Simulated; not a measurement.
**TeO2 (P4_12_12) under strain**

TeO2 (P4_12_12) from a database of computed structures, relaxed with r2SCAN in a plane-wave code. Space group P4_12_12 (No. 92), tetragonal; a = 4.844 Å, c = 7.704 Å in the conventional setting, 15.07 Å³ an atom. Te has 4 O at 1.88–2.13 Å; O has 2 Te at 1.88–2.13 Å.

The axes x, y and z are those of this cell:
```
Te O
1.0
     4.84449    0.00000    0.00000
     0.00000    4.84449    0.00000
     0.00000    0.00000    7.70394
Te O
4 8
Direct
  0.97009 0.97009 0.50000
  0.52991 0.47009 0.75000
  0.47009 0.52991 0.25000
  0.02991 0.02991 0.00000
  0.73807 0.86109 0.31600
  0.26193 0.13891 0.81600
  0.86109 0.73807 0.68400
  0.36109 0.76193 0.06600
  0.13891 0.26193 0.18400
  0.23807 0.63891 0.43400
  0.76193 0.36109 0.93400
  0.63891 0.23807 0.56600
```

Unstrained: With PBE the valence top lies at Γ–X (0.70 of the way from Γ) and the conduction bottom at Γ–M (0.50 of the way from Γ), 3.039 eV higher; the smallest vertical gap, at Γ–M (0.50 of the way from Γ), is 3.116 eV. With r2SCAN the valence top lies at Γ–X (0.70 of the way from Γ) and the conduction bottom at Γ–M (0.50 of the way from Γ), 3.431 eV higher; the smallest vertical gap, at Γ–M (0.50 of the way from Γ), is 3.504 eV. With HSE06 the valence top lies at Γ–X (0.70 of the way from Γ) and the conduction bottom at Γ–M (0.50 of the way from Γ), 4.160 eV higher; the smallest vertical gap, at Γ–M (0.50 of the way from Γ), is 4.223 eV. Meshes: PBE 6×6×4, r2SCAN 6×6×4, HSE06 4×4×2. Strains are changes of length per length. After each strain the atoms were relaxed again with r2SCAN within the symmetry that the strain leaves, so tilts or polar shifts that break it weren't tested; points keep the names that they have in the unstrained zone. Calculated for a static, non-magnetic cell.

Changes of the least gap in eV (an overlap counts as a negative gap):
```
                          strain  volume change (%)  space group     PBE  r2SCAN   HSE06  energy rise, r2SCAN (meV/atom)
isotropic -3.0 % on every length               -8.7     P4_12_12  +0.044  +0.065  +0.078                            18.6
isotropic -2.0 % on every length               -5.9     P4_12_12  +0.038  +0.051  +0.059                             7.8
isotropic -1.0 % on every length               -3.0     P4_12_12  +0.021  +0.027  +0.030                             1.8
isotropic +1.0 % on every length               +3.0     P4_12_12  -0.025  -0.031  -0.035                             1.6
isotropic +2.0 % on every length               +6.1     P4_12_12  -0.049  -0.062       –                             5.9
isotropic +3.0 % on every length               +9.3     P4_12_12  -0.074  -0.096       –                            12.3
```

Isotropic -3.0 % on every length. HSE06: the gap goes from 4.160 to 4.238 eV (+0.078 eV); the edges go from Γ–X (0.70) → Γ–M (0.50) to (0.146, 0.417, 0) → Γ–M (0.52). Stress change with r2SCAN, compression positive: xx +4.93, yy +4.93, zz +5.50 GPa.

Isotropic -2.0 % on every length. HSE06: the gap goes from 4.160 to 4.219 eV (+0.059 eV); the edges go from Γ–X (0.70) → Γ–M (0.50) to (-0.094, 0.391, 0) → Γ–M (0.51). Stress change with r2SCAN, compression positive: xx +2.93, yy +2.93, zz +3.23 GPa.

Isotropic -1.0 % on every length. HSE06: the gap goes from 4.160 to 4.190 eV (+0.030 eV); the edges go from Γ–X (0.70) → Γ–M (0.50) to (-0.005, 0.370, 0) → Γ–M (0.51). Stress change with r2SCAN, compression positive: xx +1.29, yy +1.29, zz +1.44 GPa.

Isotropic +1.0 % on every length. HSE06: the gap goes from 4.160 to 4.125 eV (-0.035 eV); the edges go from Γ–X (0.70) → Γ–M (0.50) to Γ–X (0.66) → Γ–M (0.50). Stress change with r2SCAN, compression positive: xx -1.04, yy -1.04, zz -1.15 GPa.

Isotropic +2.0 % on every length. r2SCAN: the gap goes from 3.431 to 3.369 eV (-0.062 eV); the edges go from Γ–X (0.70) → Γ–M (0.50) to Γ–X (0.60) → Γ–M (0.49). Stress change with r2SCAN, compression positive: xx -1.85, yy -1.85, zz -1.95 GPa.

Isotropic +3.0 % on every length. r2SCAN: the gap goes from 3.431 to 3.335 eV (-0.096 eV); the edges go from Γ–X (0.70) → Γ–M (0.50) to Γ–X (0.52) → Γ–M (0.49). Stress change with r2SCAN, compression positive: xx -2.47, yy -2.47, zz -2.49 GPa.

Spin-orbit coupling is left out, which matters wherever the heavy atoms make up the band edges.

Where an edge lies off the special points, it is a point of the mesh or the k point where a search put PBE's edge or least direct gap, reused for the other functionals, whose own edges may lie a little apart.

Coordinates of k points refer to the reciprocal vectors of the primitive cell of the runs.

The meshes of the hybrids are coarse, so their gaps aren't converged to the digits shown.

Wall time of the runs with 12 atoms in the input: PBE single point (7 runs), 4.7 to 18 s each; r2SCAN single point (7 runs), 5.3 to 44 s each; HSE06 single point (5 runs), 45 to 82 s each. They ran on one NVIDIA H100 GPU, with 2 threads of AMD EPYC 7R13 (Zen 3). Each time covers all that its run computed. The hosts were shared with other jobs. The program was a development build.
